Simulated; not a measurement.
# TaC: frozen-core PAW against all-electron methods

```
Ta C
1.0
    -0.06681    2.19360    2.19360
     2.19360   -0.06681    2.19360
     2.19360    2.19360   -0.06681
Ta C
1 1
Cartesian
  0.0000 0.0000 0.0000
  2.1602 2.1602 2.1602
```

Atoms are numbered in the order listed.

The cell comes from COD entry 9008731, which wasn't checked; take it as a given geometry. The listed cell was then made from it by scaling, straining or moving an atom.

Spin polarisation is left out, and whether a magnetic state lies lower isn't shown here.

Spin–orbit coupling is left out, though it moves levels of the heavy atoms by tenths of an eV or more.

All numbers are computed: DFT, PBEsol, PAW with the program's default frozen-core files, scalar-relativistic; DFT, PBEsol, all-electron PAW with datasets made for the crystal, scalar-relativistic; DFT, PBEsol, all-electron LAPW, scalar-relativistic.

For PAW: a Γ-centred 13×13×13 k mesh, Fermi–Dirac smearing of 0.08 eV, cutoff 420 eV, no spin polarisation; the PAW files were made with PBE, and the program remakes their frozen cores for this functional. The crystal-made all-electron datasets (AE datasets) take a cutoff of 460 eV at this cell. LAPW targets a basis error of 0.25 meV/atom. The runs share mesh, smearing and spin set-up. Plane-wave (PAW) pressures include the program's estimate of the Pulay term.

Stress and pressure are positive in compression.

The change that made this cell: equal xy, yz and zx engineering shear strains of -3 %.

No spin–orbit coupling: at heavy atoms the gradients can be off by tens of per cent for that reason.

In a metal, gradients converge slowly with the k mesh: the values move by tens of per cent from one mesh to another, at times in sign, so only the comparison on one mesh counts.

```json
{"quantity": "pressure (GPa)", "PAW": "-2.90", "AE datasets": "-3.04", "LAPW": "-3.04"}
{"quantity": "stress yz (GPa)", "PAW": "5.50", "AE datasets": "5.50", "LAPW": "5.50"}
{"quantity": "stress xz (GPa)", "PAW": "5.50", "AE datasets": "5.50", "LAPW": "5.50"}
{"quantity": "stress xy (GPa)", "PAW": "5.50", "AE datasets": "5.50", "LAPW": "5.50"}
{"quantity": "field gradient Vzz at Ta1 (10²¹ V/m²)", "PAW": "-1.25", "AE datasets": "-1.22", "LAPW": "–"}
```

PAW's pressure differs from the LAPW value by +0.14 GPa.

Time and hardware: 3 timed runs behind this (inputs of 2 atoms) needed 4.3 to 65 s of wall time each, on one thread of Arm Neoverse V2. Launch command: `dft run input.yaml --threads 1 --pin off --max-ram 3072MiB --backend cpu --events-out ev --progress --plain --runs-dir out`. The hosts were shared, and the program was a development build.
